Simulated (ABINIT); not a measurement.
BaH2:

```
CELL_PARAMETERS angstrom
4.46203 0.00000 0.00000
-2.23101 3.86423 0.00000
0.00000 0.00000 6.05529
ATOMIC_POSITIONS crystal
Ba 0.33333 0.66667 0.25000
Ba 0.66667 0.33333 0.75000
H 0.00000 0.00000 0.00000
H 0.00000 0.00000 0.50000
H 0.66667 0.33333 0.25000
H 0.33333 0.66667 0.75000
```

The cell comes from a database or a generator and needn't be the stable form of this composition.

Base run:

- Program: ABINIT 10.8.3 (patched build)
- Functional: revPBE
- Potentials or basis: JTH PAW PBE v2.0
- Cutoff: 680 eV
- k mesh: 7 × 7 × 5
- Occupations: fermi-dirac, width 0.05 eV
- Spin: no spin polarisation

Its results: band gap on the k mesh 2.00 eV, indirect (least direct gap 2.81 eV); pressure 1.0 GPa.

Q: After a change of settings the same cell gave: band gap on the k mesh 1.88 eV, indirect (least direct gap 2.72 eV); pressure -0.1 GPa. Which change was it?
A. functional from revPBE to PBEsol; k mesh from 7 × 7 × 5 to 3 × 3 × 2
B. functional from revPBE to HCTH407
C. functional from revPBE to RPBE
D. functional from revPBE to PBE

A: D.

PBE binds more tightly than revPBE, so the same cell stands under less pressure.

Caveats: this set's barium file shifts pressures by 1.5 GPa and gaps by 0.1 eV against other sets; spin-orbit coupling is left out, which moves the levels of the heavy elements; the mesh misses the band edges, which the band path finds closer together; the PAW data sets were made with another functional, which shifts forces and pressure a little (some runs).

Wall time of the runs with 6 atoms in the input: PBEsol single point, 25 s; PBE single point (2 runs), 21 s to 1.7 min each; revPBE band structure, 2.2 min; RPBE band structure, 2.2 min; HCTH407 band structure, 2.6 min; PBE band structure, 2.8 min. They ran on one thread of Arm Neoverse V1. Launch command: `abinit run.abi > log 2>&1`. The times give a sense of scale, and aren't a controlled comparison. The hosts were shared with other jobs.
